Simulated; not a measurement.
**TiC (Fm-3m): LDA against r²SCAN and PBEsol**

```
Ti C
1.0
     0.00000    2.13045    2.13045
     2.13045    0.00000    2.13045
     2.13045    2.13045    0.00000
Ti C
1 1
Direct
  0.00000 0.00000 0.00000
  0.50000 0.50000 0.50000
```

This cell (9.67 Å³ an atom) was relaxed by PAW under LDA, and each functional gets its own cell relaxed so. Quantity: harmonic phonons by finite displacements (negative means unstable), on a 2×2×2 q mesh.

Runs: (1) LDA, all-electron LAPW, scalar-relativistic; k mesh 16×16×16, Fermi-Dirac smearing of 0.080 eV, basis error target 1 meV/atom. (2) r²SCAN, all-electron LAPW, scalar-relativistic; k mesh 14×14×14, Fermi-Dirac smearing of 0.080 eV, basis error target 1 meV/atom. (3) PBEsol, all-electron LAPW, scalar-relativistic; k mesh 16×16×16, Fermi-Dirac smearing of 0.100 eV, basis error target 0.5 meV/atom.

Under LDA: highest mode = 746 cm⁻¹, lowest at L = 279 cm⁻¹, lowest at X = 304 cm⁻¹, highest at Γ = 555 cm⁻¹.

Q: Which way does r²SCAN move the volume, and by how much?

A: a = 4.328 Å, 10.13 Å³ an atom: 4.8 % larger.

Q: What does r²SCAN give for these quantities?

A: 

| quantity | LDA | r²SCAN | change |
| --- | --- | --- | --- |
| highest mode | 746 cm⁻¹ | 743 cm⁻¹ | under 1 % |
| lowest at L | 279 cm⁻¹ | 256 cm⁻¹ | -8 % |
| lowest at X | 304 cm⁻¹ | 291 cm⁻¹ | -4 % |
| highest at Γ | 555 cm⁻¹ | 515 cm⁻¹ | -7 % |

Q: Which way does PBEsol move the volume, and by how much?

A: a = 4.294 Å, 9.89 Å³ an atom: 2.3 % larger.

Q: What does PBEsol give for these quantities?

A: 

```csv
quantity,LDA,PBEsol,change
highest mode,746 cm⁻¹,732 cm⁻¹,-2 %
lowest at L,279 cm⁻¹,270 cm⁻¹,-3 %
lowest at X,304 cm⁻¹,297 cm⁻¹,-2 %
highest at Γ,555 cm⁻¹,542 cm⁻¹,-2 %
```

Known limits: responses of metals move with mesh and smearing.

Wall times, where recorded: r2SCAN phonon run, 15 min on one thread of Intel Xeon Platinum 8488C (Sapphire Rapids); LDA phonon run, 17 min on 2 threads of Arm Neoverse V1; PBEsol phonon run, 17 min on 2 threads of Arm Neoverse V1. Launch command of the longest: `dft run input.yaml --threads 2 --pin off --max-ram 5120MiB --backend cpu --events-out ev --progress --plain --runs-dir out`. The times give a sense of scale, and aren't a controlled comparison. The hosts were shared, so the times are rough. The program was a development build.
